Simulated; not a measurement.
**Calculated ⁷⁹Br nuclear quadrupole resonance for BiBr3**

Cell: a COD entry, taken as it stands.

```
Bi Br
1.0
     3.62450   -6.26400    0.00000
     3.62450    6.26400    0.00000
    -2.41871    0.00000    6.40770
Bi Br
2 6
Direct
  0.82500 0.17500 0.00000
  0.17500 0.82500 0.00000
  0.22400 0.22400 0.20200
  0.77600 0.77600 0.79800
  0.60000 0.96200 0.26400
  0.03800 0.40000 0.73600
  0.40000 0.03800 0.73600
  0.96200 0.60000 0.26400
```

Atom numbers follow the list; atoms alike are taken as one site, whose name carries the number of the first.

Level of theory: DFT, r2SCAN, plane waves and PAW, scalar-relativistic, 500 eV cutoff, Γ-centred 6×6×5 k-points, Fermi–Dirac smearing 0.01 eV.

⁷⁹Br: I = 3/2, Q = 308.7 mb (year-2017 value). Static lattice, zero field.

(1) At which frequencies do the ⁷⁹Br NQR lines lie?

(2) And for 81Br (I = 3/2, Q = 257.9 mb) on Br3?

Answers

(1) For I = 3/2 there is one line, ν = (|C_Q|/2)(1 + η²/3)^½.

```tsv
site	atoms	V_zz (10²¹ V/m²)	C_Q (MHz)	η	line frequencies (MHz)
Br3	3, 4	22.5	168	0.95	95.6
Br5	5, 6, 7, 8	-21.9	-164	0.09	82.0
```

(2) C_Q scales with Q to 140 MHz, with lines at 79.9 MHz.

At Br5 V_zz stands upright on the plane of its two bonds (within 2°).

The largest force is 1.2 eV/Å, so the atoms aren't at the calculated equilibrium and relaxing them would move these values. Without spin–orbit coupling the gradients at and beside Bi can be off by some per cent, at some sites by more.

Run time: the run behind this (8 atoms in its input) needed 1.8 min of wall time on one thread of Arm Neoverse V2, with a peak memory of 1.4 GiB. The command was `dft run input.yaml --threads 1 --pin off --max-ram 3072MiB --backend cpu --events-out ev --progress --plain --runs-dir out`. The host was shared with other jobs. The program was a development build.
